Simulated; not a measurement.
Band structure of LiHg

```xyz
2
Lattice="3.2870 0.0000 0.0000 0.0000 3.2870 0.0000 0.0000 0.0000 3.2870" Properties=species:S:1:pos:R:3 pbc="T T T"
Li    0.0000    0.0000    0.0000
Hg    1.6435    1.6435    1.6435
```

Atom numbers follow the list: Li1, Hg2.

Conventional cell: a = 3.287 Å, b = 3.287 Å, c = 3.287 Å, α = 90.00°, β = 90.00°, γ = 90.00°. Around Li (atom 1) lie 8 Hg at 2.85 Å. Hg (atom 2) is surrounded by 8 Li at 2.85 Å.

The cell is COD entry 9008816, as deposited and not checked against the literature; nothing was relaxed.

All numbers below come from DFT, PBE, all-electron LAPW, Dirac equation with spin-orbit coupling.

Numerical set-up: a Γ-centred 12×12×12 k mesh, Fermi–Dirac smearing of 0.05 eV, basis error target 0.25 meV/atom, no spin polarisation.

Points in fractions of the reciprocal vectors of this cell: Γ (0, 0, 0), X (0, 0.5, 0), M (0.5, 0.5, 0), R (0.5, 0.5, 0.5). The path joins them by straight lines in the order Γ–X–M–Γ–R–X–R–M; legs that retrace an earlier one aren't tabulated. Energies are in eV from the Fermi level.

(1) List the levels at X between -5 and 5 eV.

(2) List the levels at Γ between -5 and 5 eV.

(3) List the levels at R between -5 and 5 eV.

(4) What is the band gap?

Results:

(1) -4.40 (×2), -2.49 (×2).

(2) 4.38 (×2).

(3) 1.19 (×2), 1.32 (×2), 2.97 (×4).

(4) none: bands cross the Fermi level, a metal.

Timing: the run behind this (2 atoms in its input) took 3 min of wall time on one thread of Arm Neoverse V1. Command: `dft run input.yaml --threads 1 --pin off --max-ram 2048MiB --backend cpu --events-out ev --progress --plain --runs-dir out`. The host was shared, and the program was a development build.
